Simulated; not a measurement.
Al2O3: pressure against volume

Al2O3, R3m, a = 2.988 Å, c = 17.154 Å. This isn't the usual stable structure of the compound. The program: LDA, PAW, 420 eV, Γ-centred 12×12×12 mesh on 5 atoms, Gaussian smearing 0.02 eV; no spin polarisation. Shape and atoms are relaxed at each volume; pressure is positive in compression.

| V (Å³/atom) | P (GPa) |
| --- | --- |
| 7.782 | 38.65 |
| 8.048 | ? |
| 8.313 | 16.39 |
| 8.578 | 7.57 |
| 8.844 | -0.01 |
| 9.109 | -6.53 |
| 9.374 | -12.13 |
| 9.728 | -18.34 |

Question: Take V0 = 8.844 Å³/atom, count pressures from its P0 = -0.01 GPa, fit the third-order Birch–Murnaghan form to the other rows, and predict the missing pressure.

Answer: With the Eulerian strain f = ½[(V0/V)^(2/3) − 1] and y = (P − P0)/[3f(1 + 2f)^(5/2)], the form is the line y = B0 + 1.5 B0 (B0′ − 4) f. Rows (f, y): 0.04451, 233.9; 0.02107, 234.0; 0.01028, 233.6; -0.00975, 234.2; -0.01903, 233.9; -0.03077, 232.7. Means f = 0.002718, y = 233.72; Σ(Δf)² = 0.003890, ΣΔfΔy = 0.03601; the slope is their ratio. y = 233.7 + 9.257 f GPa, so B0 = 233.7 GPa and B0′ = 4 + 2 × (9.257)/(3 × 233.7) = 4.03. At V = 8.048, f = 0.03245, y = 234.00 and P = 26.65 GPa. The run gave 26.67 GPa, so the fit is 0.02 GPa too low, within the rms miss on the fitted rows (0.03 GPa).

Wall time of the runs with 5 atoms in the input, where recorded: LDA fixed-volume relaxation (7 runs), 60 s to 1.9 min each; LDA cell relaxation, 1.8 min. They ran on one thread of Intel Xeon Platinum 8259CL (Skylake/Cascade Lake). The times give a sense of scale, and aren't a controlled comparison. The hosts were shared, and the program was a development build.
